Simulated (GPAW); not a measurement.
Crystal: Sb.

```
Sb
1.0
     2.15420    1.24373    3.75800
    -2.15420    1.24373    3.75800
     0.00000   -2.48746    3.75800
Sb
2
Cartesian
  0.0000 0.0000 8.6416
  0.0000 0.0000 2.6324
```

| Item | Value |
| --- | --- |
| Program | GPAW 26.7.0 |
| Task | relaxation of cell and atoms |
| Functional | PBEsol |
| Dispersion | D3 |
| Potentials or basis | PAW data sets generated in the run's folder for this functional |
| Cutoff | 600 eV |
| Basis | pw |
| k mesh | 6 × 6 × 6 |
| Occupations | fermi-dirac, width 0.05 eV |
| Spin | no spin polarisation |

At the start: pressure -1.1 GPa; volume 30.21 Å³/atom.

Q: Where does the relaxation end?

A: Over 9 steps the energy falls by 3.5 meV/atom and the volume is 29.36 Å³/atom (-2.8 %); space group R-3m (No. 166, to 0.05 Å).

Step by step:
```
step  energy change (eV)  largest force (eV/Å)  pressure (GPa)  volume (Å³)
   1              0.0000                0.0182           -1.15        60.41
   2             -0.0018                0.0091           -0.88        60.13
   3             -0.0045                0.0920            0.03        59.18
   4             -0.0048                0.0870            0.07        59.09
   5             -0.0066                0.0059            0.16        58.58
   6             -0.0068                0.0124            0.07        58.62
   7             -0.0068                0.0203            0.00        58.67
   8             -0.0069                0.0223           -0.05        58.70
   9             -0.0070                0.0157           -0.07        58.73
```

Final structure:
```cif
data_structure
_symmetry_space_group_name_H-M 'P 1'
_symmetry_Int_Tables_number 1
_cell_length_a 4.4345
_cell_length_b 4.4345
_cell_length_c 4.4345
_cell_angle_alpha 57.925
_cell_angle_beta 57.925
_cell_angle_gamma 57.925
_cell_volume 58.73
loop_
_atom_site_label
_atom_site_type_symbol
_atom_site_fract_x
_atom_site_fract_y
_atom_site_fract_z
_atom_site_occupancy
Sb1 Sb 0.76504 0.76504 0.76504 1
Sb2 Sb 0.23496 0.23496 0.23496 1
```

Caveat: the real-space grid changes only in steps as the cell moves; pairwise dispersion overbinds metals, which lowers pressure and volume.

The PBEsol+D3 cell relaxation behind this (2 atoms in its input) took 4.2 min of wall time on one thread of Arm Neoverse V1. The host was shared, so the time is rough.
